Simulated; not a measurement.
Runs of the program on RbAu. The structure is cubic, space group Pm-3m (No. 221). The conventional cell has a = 4.098 Å, b = 4.098 Å, c = 4.098 Å, α = 90.00°, β = 90.00°, γ = 90.00°. Au (site symmetry m-3m) has 8 Rb at 3.55 Å as nearest neighbours. Rb (site symmetry m-3m) is surrounded by 8 Au at 3.55 Å.

```tsv
level	gap on the mesh (eV)	pressure (GPa)	relaxed volume (Å³/atom)
PBE	1.15	0.0	(b)
BLYP	1.39	0.0	40.69
RPBE	(a)	0.0	42.40
revPBE	1.35	0.0	41.25
```

Alike in all rows: task relaxation of cell and atoms; potentials or basis built-in PAW; no spin polarisation; cell relaxed; k mesh 7 × 7 × 7; cutoff (eV) 420; smearing fermi-dirac 0.05 eV.

Task: Estimate the missing entries.

Result: (a) 1.40; (b) 36.89.

Caveats: odd divisions of the mesh miss points on the zone boundary, where band edges often lie, so the gap on the mesh can be too wide; the plane-wave basis is chosen anew once the cell has moved, so the energies of steps on either side of that aren't comparable; spin-orbit coupling is left out, which moves the levels of the heavy elements; the volume moved by over 15 % (some runs); the PAW data sets come from PBE, with cores solved anew for the run's functional, which leaves a small shift of forces and pressure (some runs).

A k mesh can miss the band edges, and the runs leave out spin-orbit coupling on Au, Rb.

Wall times with 2 atoms in the input: PBE cell relaxation, 3.7 s; BLYP cell relaxation, 4 s; revPBE cell relaxation, 4.1 s; RPBE cell relaxation, 4.8 s. They ran on 2 threads of Arm Neoverse V2. The times give a sense of scale, and aren't a controlled comparison. The hosts were shared, and the program was a development build.
